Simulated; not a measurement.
Field gradients of Ti3O from run to run

Cell of run 1: a COD entry, ions relaxed with PBE at fixed cell.

```cif
data_Ti3O
_symmetry_space_group_name_H-M 'P-31c'
_symmetry_Int_Tables_number 163
_cell_length_a 5.1500
_cell_length_b 5.1500
_cell_length_c 9.5600
_cell_angle_alpha 90.000
_cell_angle_beta 90.000
_cell_angle_gamma 120.000
loop_
_atom_site_label
_atom_site_type_symbol
_atom_site_symmetry_multiplicity
_atom_site_Wyckoff_symbol
_atom_site_fract_x
_atom_site_fract_y
_atom_site_fract_z
Ti Ti 12 i 0.3338 0.0058 0.1176
O13 O 2 d 0.6667 0.3333 0.2500
O15 O 2 a 0.0000 0.0000 0.2500
```

One atom of each set is listed.

All runs are DFT with the program (plane waves and PAW, scalar-relativistic unless spin–orbit coupling is named, Γ-centred meshes, Fermi–Dirac smearing where given) in this cell.

Run 1: PBE, gradients read without the response of the cores, atoms relaxed; 420 eV, 8×8×4 k-points, smearing 0.05 eV.
Run 2: r2SCAN, gradients read without the response of the cores, at the relaxed atoms; 500 eV, 8×8×4 k-points, smearing 0.05 eV.
Run 3: PBE, gradients read without the response of the cores, at the relaxed atoms; 300 eV, 8×8×4 k-points, smearing 0.05 eV; this cutoff lies below the one recommended for these PAW files.

| run | Ti V_zz (η) | O13 V_zz (η) | O15 V_zz (η) |
| --- | --- | --- | --- |
| 1 | 1.37 (0.69) | -0.34 (0.00) | -0.40 (0.00) |
| 2 | ? | ? | ? |
| 3 | 1.29 (0.70) | -0.33 (0.00) | -0.39 (0.00) |

V_zz in 10²¹ V/m².

Task: Estimate the row of run 2.

Result: Ti: 1.41 (0.74); O13: -0.49 (0.00); O15: -0.56 (0.00). It lies nearest to run 1, from whose tensors on these sites it differs by 0.16 at most (largest principal value of the difference, on O15). Taken one at a time, the functional (r2SCAN with its higher cutoff) moves the tensors on these sites by up to 0.16 (largest principal value of the change, on O15), the cutoff by 0.09 (Ti). Without a gap such differences can lie within the error of the k-mesh, so this order isn't firm.

Semilocal functionals can leave a metal where correlation in the d or f shell opens a gap in the real compound, and that would change the values at and beside Ti. In runs 1, 2, 3 there is no gap above 0.1 eV, so the gradients can move by 10 % or more with the k-mesh.

Cost: 3 timed runs behind this (inputs of 16 atoms) took 30 s to 1.8 min of wall time each, on one thread of Intel Xeon Platinum 8375C (Ice Lake). Launch command: `dft run input.yaml --threads 1 --pin off --max-ram 3072MiB --backend cpu --events-out ev --progress --plain --runs-dir out`. The hosts were shared, and the program was a development build.
